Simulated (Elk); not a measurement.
Input of an Elk 11.2.3 (patched build) run:

elk.in

```
tasks
  0
  33
  43
  53

xctype
  20

rgkmax
  8.0

gmaxvr
  14.0

lmaxapw
  9

lmaxo
  8

nrmtscf
  1.5

nempty
  8

epspot
  1e-06

epsengy
  1e-05

maxscl
  120

stype
  3

swidth
  0.001837466

tforce
  .true.

plot3d
  0 0 0
  1 0 0
  0 1 0
  0 0 1
  11 11 87

tshift
  .false.

sppath
  './'

avec
  5.37115982446 0.00000000000 0.00000000000
  -1.79038660815 5.06397804628 0.00000000000
  0.00000000000 0.00000000000 45.88802639853

atoms
  1
  'Ti.in'
  5
  0.5000000000 0.5000000000 0.3088593484   0.000 0.000 0.000
  0.0000000000 0.0000000000 0.4044296742   0.000 0.000 0.000
  0.5000000000 0.5000000000 0.5000000000   0.000 0.000 0.000
  0.0000000000 0.0000000000 0.5955703258   0.000 0.000 0.000
  0.5000000000 0.5000000000 0.6911406516   0.000 0.000 0.000

ngridk
  7 7 1
```

The input Ti.in:

```
 'Ti'                                       : spsymb
 'titanium'                                 : spname
  -22.0000                                  : spzn
   87256.20317                              : spmass
  0.426401E-06    2.4000    49.1981    500    : rminsp, rmt, rmaxsp, nrmt
   9                                        : nstsp
   1   0   1   2.00000  T                   : nsp, lsp, ksp, occsp, spcore
   2   0   1   2.00000  T
   2   1   1   2.00000  T
   2   1   2   4.00000  T
   3   0   1   2.00000  F
   3   1   1   2.00000  F
   3   1   2   4.00000  F
   3   2   2   2.00000  F
   4   0   1   2.00000  F
   1                                        : apword
    0.1500   0  F                           : apwe0, apwdm, apwve
   0                                        : nlx
   5                                        : nlorb
   0   2                                    : lorbl, lorbord
    0.1500   0  F                           : lorbe0, lorbdm, lorbve
    0.1500   1  F
   1   2                                    : lorbl, lorbord
    0.1500   0  F                           : lorbe0, lorbdm, lorbve
    0.1500   1  F
   2   2                                    : lorbl, lorbord
    0.1500   0  F                           : lorbe0, lorbdm, lorbve
    0.1500   1  F
   0   2                                    : lorbl, lorbord
    0.1500   0  F                           : lorbe0, lorbdm, lorbve
   -2.2872   0  T
   1   2                                    : lorbl, lorbord
    0.1500   0  F                           : lorbe0, lorbdm, lorbve
   -1.4164   0  T
```

Potentials or basis: APW+lo.

Command:

```console
$ OMP_NUM_THREADS=8 elk
```

What does it give for the density of states at the Fermi level?

15.14 states/eV per cell.

What does it give for the band gap on the k mesh?

None (metal or under the smearing width).

Predict the largest force.

0.500 eV/Å.

What does it give for the work function?

4.29 eV.

Forces on the atoms (eV/Å):
```
Ti   0.000  0.000  0.500
Ti   0.000  0.000 -0.451
Ti   0.000  0.000  0.000
Ti   0.000  0.000  0.451
Ti   0.000  0.000 -0.500
```

Caveat: levels beside a vacuum are less certain in this program; with lmaxo under 10 this program's forces and energies of distorted or low-symmetry cells aren't converged; forces at this basis size can be off by some per cent.

Time and hardware: the PBE single point behind this (5 atoms in its input) took 65 s of wall time on 8 threads of Arm Neoverse V1. The host was shared with other jobs.
